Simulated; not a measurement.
Computed properties of InHg

```
In Hg
1.0
     1.82579    1.05412    4.44260
    -1.82579    1.05412    4.44260
     0.00000   -2.10824    4.44260
In Hg
1 1
Direct
  0.50000 0.50000 0.50000
  0.00000 0.00000 0.00000
```

Atoms are numbered in the order listed.

The cell is the one relaxed in the Materials Project (mp-20132), not relaxed further here; entries there can be hypothetical.

No spin–orbit coupling, which matters for the heavy atoms here.

Levels of theory: DFT, r2SCAN, all-electron LAPW, scalar-relativistic; DFT, r2SCAN, PAW with the program's default frozen-core files, scalar-relativistic.

For LAPW: a Γ-centred 12×12×12 k mesh, Fermi–Dirac smearing of 0.05 eV, basis error target 1 meV/atom, no spin polarisation. PAW takes a cutoff of 500 eV at this cell (files made with PBE, cores remade for this functional). The runs share mesh, smearing and spin set-up. Values come from LAPW unless marked.

```yaml
Band_gap: "none: with an odd electron count and no spin polarisation the bands can't all be full, a metal in this set-up (spin order or a larger cell could open a gap)"
Stress_xx_yy_zz_compression_positive: 0.22, 0.22, -0.54 GPa
Density_of_states_at_the_Fermi_level_0.2_eV_bin: 0.77 states/eV per cell
Löwdin_charges_with_0.14_e_of_the_cell_spilling_out_of_the_atomic_basis_so_their_sizes_and_signs_hang_on_that_basis: In1 -0.77, Hg2 0.91 e
Bader_charges_from_the_PAW_run: In1 +0.40, Hg2 -0.40 e
Volume_per_atom: 25.65 Å³
Pressure_at_this_cell: -0.03 GPa
```

Timing: of two timed runs behind this (inputs of 2 atoms), the shorter took 47 s of wall time and the longer 93 s, on one thread (processor not recorded). The program was a development build.
